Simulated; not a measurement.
**ZrS: the relaxed cell by functional**

The starting cell is an entry of the Crystallography Open Database (1963):

```yaml
crystal:
  lattice:
    - [0.00000, 2.62500, 2.62500]
    - [2.62500, 0.00000, 2.62500]
    - [2.62500, 2.62500, 0.00000]
  atoms:
    - { symbol: Zr, position: [0.00000, 0.00000, 0.00000] }
    - { symbol: S, position: [0.50000, 0.50000, 0.50000] }
```

Atoms and cell were relaxed at zero pressure with plane-wave PAW DFT (one set of PAW datasets, made under PBE, for all functionals; 420 eV, r2SCAN 500 eV; 10×10×10 Γ-centred mesh, fermi-dirac occupations of width 0.100 eV; no spin polarisation, no spin-orbit coupling, no dispersion correction), keeping the symmetry (Fm-3m, No. 225).

Problem. How do the functionals compare with each other and with the entry?

Solution. The relaxed conventional cells:

```json
{"functional": "LDA", "a (Å)": "5.135", "volume (Å³/atom)": "16.93", "formation energy (eV/atom)": "-1.620"}
{"functional": "PBEsol", "a (Å)": "5.167", "volume (Å³/atom)": "17.25", "formation energy (eV/atom)": "-1.542"}
{"functional": "PBE", "a (Å)": "5.230", "volume (Å³/atom)": "17.88", "formation energy (eV/atom)": "-1.398"}
{"functional": "r2SCAN", "a (Å)": "5.226", "volume (Å³/atom)": "17.84", "formation energy (eV/atom)": "-1.570"}
{"functional": "the entry", "a (Å)": "5.250", "volume (Å³/atom)": "18.09", "formation energy (eV/atom)": "–"}
```

LDA gives the smallest volume and PBE the largest, 5.6 % more, the usual order, since LDA overbinds and PBE's gradient terms loosen the lattice. Against the entry's volume: LDA -6.4 %, PBEsol -4.6 %, PBE -1.2 %, r2SCAN -1.3 %. No verdict is drawn from this: the entry is old or was flagged in a check, so the entry may be off as well as the functionals. The formation energies span 0.22 eV an atom, lowest under LDA.

Caveats: each relaxation keeps the start's symmetry, so a distorted cell may lie lower; computed cells are at 0 K with fixed nuclei, while the entry holds thermal expansion, often some tenths of a per cent in volume and more in soft crystals; formation energies are at zero smearing against the elements' usual phases under the same functional, gases as free molecules, uncorrected.

Run times: 5 timed runs behind this (inputs of 2 atoms) took 4 to 9.7 s of wall time each (median 5.4 s), on 2 threads of Arm Neoverse V1. Launch command: `dft run input.yaml --threads 2 --pin off --max-ram 5632MiB --backend cpu --events-out ev --progress --plain --runs-dir out`. The hosts were shared, and the program was a development build.
